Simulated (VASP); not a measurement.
# ZnCdSe2 (P-4m2) in VASP: settings compared, part 3 of 3

VASP 6.6.1. Earlier steps stand in the parts before.

## 5. Band structure, BLYP

File INCAR:

```
SYSTEM = ZnCdSe2
PREC = Accurate
ENCUT = 520
EDIFF = 1E-6
ISMEAR = -1
SIGMA = 0.05
LREAL = .False.
LASPH = .True.
NELM = 80
ALGO = Normal
ISIF = 2
LWAVE = .False.
LCHARG = .False.
GGA = B5
ALDAX = 1.0
AGGAX = 1.0
AGGAC = 1.0
ALDAC = 0.0
NBANDS = 26
```

File KPOINTS:

```
regular mesh
0
Gamma
  5 5 4
  0 0 0
```

File POSCAR:

```
ZnCdSe2
1.0
    4.1504522600      0.0000000000      0.0000000000
    0.0000000000      4.1504522600      0.0000000000
    0.0000000000      0.0000000000      5.9619723100
Cd Se Zn
1 2 1
Direct
    0.0000000000      0.0000000000      0.0000000000
    0.5000000000      0.0000000000      0.2739225900
    0.0000000000      0.5000000000      0.7260774100
    0.5000000000      0.5000000000      0.5000000000
```

File KPOINTS_OPT:

```
path GXMGZRAZ,XR,MA
20
line-mode
reciprocal
 0.0000000000  0.0000000000  0.0000000000  G
 0.0000000000  0.5000000000  0.0000000000  X

 0.0000000000  0.5000000000  0.0000000000  X
 0.5000000000  0.5000000000  0.0000000000  M

 0.5000000000  0.5000000000  0.0000000000  M
 0.0000000000  0.0000000000  0.0000000000  G

 0.0000000000  0.0000000000  0.0000000000  G
 0.0000000000  0.0000000000  0.5000000000  Z

 0.0000000000  0.0000000000  0.5000000000  Z
 0.0000000000  0.5000000000  0.5000000000  R

 0.0000000000  0.5000000000  0.5000000000  R
 0.5000000000  0.5000000000  0.5000000000  A

 0.5000000000  0.5000000000  0.5000000000  A
 0.0000000000  0.0000000000  0.5000000000  Z

 0.0000000000  0.5000000000  0.0000000000  X
 0.0000000000  0.5000000000  0.5000000000  R

 0.5000000000  0.5000000000  0.0000000000  M
 0.5000000000  0.5000000000  0.5000000000  A
```

Launch:

```sh
$ cat potpaw_PBE.64/Cd/POTCAR potpaw_PBE.64/Se/POTCAR potpaw_PBE.64/Zn/POTCAR > POTCAR
$ mpirun -np 1 vasp_std > vasp.out
```

Wall time 2.5 min (1 thread of AMD EPYC 9R45 (Zen 5), shared host); peak memory 0.22 GiB.

The run converged. Its results:

- Free energy: -9.3488 eV
- Pressure: 5.1 GPa
- Largest force: 0.014 eV/Å
- Band gap on the k mesh: 0.75 eV, direct
- Band gap along the path: 0.75 eV, direct

Forces on the atoms (eV/Å):
```
Cd   0.000  0.000  0.000
Se   0.000  0.000 -0.014
Se   0.000  0.000  0.014
Zn   0.000  0.000  0.000
```

Levels at the corners of the path, in eV from the valence-band top:
```csv
point,band 15,band 16,band 17,band 18,band 19,band 20,band 21,band 22
Γ,-2.00,-0.16,0.00,0.00,0.75,3.29,3.58,5.90
X,-2.47,-2.08,-1.06,-0.62,3.55,4.05,5.79,5.87
X,-2.47,-2.08,-1.06,-0.62,3.55,4.05,5.79,5.87
M,-2.10,-1.98,-1.98,-1.86,3.15,3.15,3.25,3.89
M,-2.10,-1.98,-1.98,-1.86,3.15,3.15,3.25,3.89
Γ,-2.00,-0.16,0.00,0.00,0.75,3.29,3.58,5.90
Γ,-2.00,-0.16,0.00,0.00,0.75,3.29,3.58,5.90
Z,-1.40,-1.40,-0.84,-0.84,3.24,3.68,4.10,4.25
Z,-1.40,-1.40,-0.84,-0.84,3.24,3.68,4.10,4.25
R,-1.05,-0.86,-0.81,-0.57,2.28,2.41,5.99,6.46
R,-1.05,-0.86,-0.81,-0.57,2.28,2.41,5.99,6.46
A,-2.54,-2.36,-2.35,-2.35,4.87,5.29,5.39,5.39
A,-2.54,-2.36,-2.35,-2.35,4.87,5.29,5.39,5.39
Z,-1.40,-1.40,-0.84,-0.84,3.24,3.68,4.10,4.25
X,-2.47,-2.08,-1.06,-0.62,3.55,4.05,5.79,5.87
R,-1.05,-0.86,-0.81,-0.57,2.28,2.41,5.99,6.46
M,-2.10,-1.98,-1.98,-1.86,3.15,3.15,3.25,3.89
A,-2.54,-2.36,-2.35,-2.35,4.87,5.29,5.39,5.39
```

Caveat: the PAW data sets were made with another functional, which shifts forces and pressure a little.

## 6. Band structure, AM05

Changes to INCAR since step 5:

```diff
@@ -13,7 +13,3 @@
 LCHARG = .False.
-GGA = B5
-ALDAX = 1.0
-AGGAX = 1.0
-AGGAC = 1.0
-ALDAC = 0.0
+GGA = AM
 NBANDS = 26
```

KPOINTS is that of step 5.

POSCAR is that of step 5.

KPOINTS_OPT is that of step 5.

Potentials or basis: VASP PAW PBE potentials, release 64 (Cd, Se, Zn).

Launch:

```sh
$ cat potpaw_PBE.64/Cd/POTCAR potpaw_PBE.64/Se/POTCAR potpaw_PBE.64/Zn/POTCAR > POTCAR
$ mpirun -np 1 vasp_std > vasp.out
```

OUTCAR:

```text
SYSTEM = ZnCdSe2
   PREC = Accurate
   ENCUT = 520
   EDIFF = 1E-6
   ISMEAR = -1
   LREAL = .False.
   LASPH = .True.
   NELM = 80
   ISIF = 2
   GGA = AM

 ion  position               nearest neighbor table
   1  0.000  0.000  0.000-   2 2.64   3 2.64   3 2.64   2 2.64
   2  0.500  0.000  0.274-   4 2.47   4 2.47   1 2.64   1 2.64
   3  0.000  0.500  0.726-   4 2.47   4 2.47   1 2.64   1 2.64
   4  0.500  0.500  0.500-   2 2.47   3 2.47   2 2.47   3 2.47

  LATTYP: Found a simple tetragonal cell.
 ALAT       =     4.1504522600
 C/A-ratio  =     1.4364632904

  Lattice vectors:
[... 710 lines left out ...]
  --------------------------------------------------------------------------------------
  -------------------------------------------------------------------------------------
  Total       -0.2351415     -0.2351415     -0.3452543      0.0000000      0.0000000     -0.0000000
  in kB       -3.6682508     -3.6682508     -5.3860306      0.0000000      0.0000000     -0.0000000
  external PRESSURE =      -4.2408441 kB  Pullay stress =       0.0000000 kB

 VOLUME and BASIS-vectors are now :
 -----------------------------------------------------------------------------
  energy-cutoff  :      520.00
  volume of cell :      102.70
      direct lattice vectors                 reciprocal lattice vectors
     4.150452260  0.000000000  0.000000000     0.240937598  0.000000000  0.000000000
     0.000000000  4.150452260  0.000000000     0.000000000  0.240937598  0.000000000
     0.000000000  0.000000000  5.961972310     0.000000000  0.000000000  0.167729729

 POSITION                                       TOTAL-FORCE (eV/Angst)
 -----------------------------------------------------------------------------------
      0.00000      0.00000      0.00000         0.000000     -0.000000      0.000000
      2.07523      0.00000      1.63312        -0.000000     -0.000000     -0.038475
      0.00000      2.07523      4.32885         0.000000     -0.000000      0.038475
      2.07523      2.07523      2.98099         0.000000      0.000000      0.000000
 -----------------------------------------------------------------------------------
    total drift:                                0.000000      0.000000     -0.000000

  FREE ENERGIE OF THE ION-ELECTRON SYSTEM (eV)
  ---------------------------------------------------
  free  energy   TOTEN  =       -11.9447065802 eV

  energy  without entropy=      -11.9446933833  energy(sigma->0) =      -11.94469998
```

OSZICAR:

```text
N       E                     dE             d eps       ncg     rms          rms(c)
DAV:   1     0.256749907737E+03    0.25675E+03   -0.17024E+04   944   0.142E+03
DAV:   2     0.797557076187E+01   -0.24877E+03   -0.23829E+03   956   0.332E+02
DAV:   3    -0.122924986534E+02   -0.20268E+02   -0.20101E+02  1154   0.977E+01
DAV:   4    -0.126394815417E+02   -0.34698E+00   -0.34638E+00  1024   0.122E+01
DAV:   5    -0.126416092181E+02   -0.21277E-02   -0.21274E-02  1138   0.977E-01    0.743E+00
DAV:   6    -0.119730518170E+02    0.66856E+00   -0.13092E+00  1290   0.231E+01    0.571E+00
DAV:   7    -0.119454488386E+02    0.27603E-01   -0.64251E-01  1038   0.559E+00    0.266E+00
DAV:   8    -0.119439069473E+02    0.15419E-02   -0.44895E-02   988   0.239E+00    0.459E-01
DAV:   9    -0.119441352675E+02   -0.22832E-03   -0.28446E-03  1036   0.537E-01    0.153E-01
DAV:  10    -0.119444966662E+02   -0.36140E-03   -0.76018E-04  1008   0.253E-01    0.524E-02
[... 75 further cycles ...]
DAV:   7    -0.314084017284E+04   -0.55812E-05     1058
DAV:   8    -0.314084017295E+04   -0.10787E-06      722
       N       E                     dE             ncg
DAV:   1     0.133780191601E+04   -0.21309E+05      936
DAV:   2    -0.294036992365E+04   -0.42782E+04     1008
DAV:   3    -0.324941010123E+04   -0.30904E+03     1096
DAV:   4    -0.325365512952E+04   -0.42450E+01     1068
DAV:   5    -0.325368150844E+04   -0.26379E-01     1126
DAV:   6    -0.325368178285E+04   -0.27441E-03     1114
DAV:   7    -0.325368178680E+04   -0.39538E-05     1106
DAV:   8    -0.325368178690E+04   -0.94532E-07      850
```

Run time: 2.3 min. Hardware: 1 thread of AMD EPYC 9R45 (Zen 5), shared host; peak memory 0.22 GiB.

Results:

| Property | Result |
| --- | --- |
| Free energy | -11.9447 eV |
| Pressure | -0.4 GPa |
| Largest force | 0.038 eV/Å |
| Band gap on the k mesh | 0.77 eV, direct |
| Band gap along the path | 0.77 eV, direct |

Forces in eV/Å, atoms in the order of the input:
```
Cd   0.000  0.000  0.000
Se   0.000  0.000 -0.038
Se   0.000  0.000  0.038
Zn   0.000  0.000  0.000
```

Levels at the corners of the path, in eV from the valence-band top:
```
point  band 16  band 17  band 18  band 19  band 20  band 21
    Γ    -0.16     0.00     0.00     0.77     3.18     3.56
    X    -2.11    -1.08    -0.63     3.55     4.08     5.72
    X    -2.11    -1.08    -0.63     3.55     4.08     5.72
    M    -2.01    -2.01    -1.90     3.04     3.04     3.22
    M    -2.01    -2.01    -1.90     3.04     3.04     3.22
    Γ    -0.16     0.00     0.00     0.77     3.18     3.56
    Γ    -0.16     0.00     0.00     0.77     3.18     3.56
    Z    -1.43    -0.86    -0.86     3.26     3.66     4.05
    Z    -1.43    -0.86    -0.86     3.26     3.66     4.05
    R    -0.88    -0.82    -0.58     2.27     2.39     5.93
    R    -0.88    -0.82    -0.58     2.27     2.39     5.93
    A    -2.40    -2.40    -2.40     4.93     5.30     5.30
    A    -2.40    -2.40    -2.40     4.93     5.30     5.30
    Z    -1.43    -0.86    -0.86     3.26     3.66     4.05
    X    -2.11    -1.08    -0.63     3.55     4.08     5.72
    R    -0.88    -0.82    -0.58     2.27     2.39     5.93
    M    -2.01    -2.01    -1.90     3.04     3.04     3.22
    A    -2.40    -2.40    -2.40     4.93     5.30     5.30
```

Caveat: the PAW data sets were made with another functional, which shifts forces and pressure a little. A hybrid or GW would open this gap; AM05 tends to underestimate it.

## 7. Overview

| level | gap on the mesh (eV) | pressure (GPa) | largest force (eV/Å) |
| --- | --- | --- | --- |
| PBEsol | 0.66 | -1.0 | 0.03 |
| RPBE | 0.95 | 4.0 | 0.01 |
| revPBE | 0.91 | 3.5 | 0.01 |
| BLYP | 0.75 | 5.1 | 0.01 |
| AM05 | 0.77 | -0.4 | 0.04 |

Alike in all rows: task band structure; potentials or basis VASP PAW PBE potentials, release 64 (Cd, Se, Zn); no spin polarisation; cell as given; k mesh 5 × 5 × 4; cutoff (eV) 520; smearing fermi-dirac 0.05 eV.

On the cell as given the gap runs from 0.66 eV (PBEsol) to 0.95 eV (RPBE). The pressure there spans -1.0 GPa (PBEsol) to 5.1 GPa (BLYP); a positive pressure means that this level wants a larger cell, a negative one a smaller.

Caveats: the PAW data sets were made with another functional, which shifts forces and pressure a little.

Total energies depend on the potentials used, so only differences within one code and one set of settings carry meaning.
